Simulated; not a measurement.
**Bands of Sc₃InB**

```
Sc In B
1.0
     4.56000    0.00000    0.00000
     0.00000    4.56000    0.00000
     0.00000    0.00000    4.56000
Sc In B
3 1 1
Direct
  0.00000 0.50000 0.50000
  0.50000 0.00000 0.50000
  0.50000 0.50000 0.00000
  0.00000 0.00000 0.00000
  0.50000 0.50000 0.50000
```

Atoms are numbered in the order listed.

The cell comes from COD entry 1511189, which wasn't checked; take it as a given geometry.

Spin polarisation is left out, and whether a magnetic state lies lower isn't shown here.

Spin–orbit coupling is left out, though it moves levels of the heavy atoms by tenths of an eV or more.

All numbers below come from an electronic-structure code, DFT, PBE, all-electron LAPW, scalar-relativistic.

Settings: a Γ-centred 6×6×6 k mesh, Fermi–Dirac smearing of 0.03 eV, basis error target 1 meV/atom, no spin polarisation.

Points in fractions of the reciprocal vectors of this cell: Γ (0, 0, 0), X (0, 0.5, 0), M (0.5, 0.5, 0), R (0.5, 0.5, 0.5). The path joins them by straight lines in the order Γ–X–M–Γ–R–X–R–M; legs that retrace an earlier one aren't tabulated. Energies are in eV from the Fermi level.

Question: Is there a gap?

Answer: none: with an odd electron count and no spin polarisation the bands can't all be full, a metal in this set-up (spin order or a larger cell could open a gap).

Question: List the levels between -5 and 2 eV at the symmetry points.

Answer: 
Γ: -0.02 (×3), 0.04 (×2), 0.39 (×3)
X: -2.13, -0.91, -0.23 (×2), -0.15 (×2), 0.71, 1.12
M: -4.58, -2.95 (×2), -0.85, -0.46 (×2), -0.18, 1.75 (×2)
R: -4.51, -4.25, -2.59 (×3), -0.66 (×3)

The run behind this (5 atoms in its input) needed 16 s of wall time on 2 threads (processor not recorded). The program was a development build.
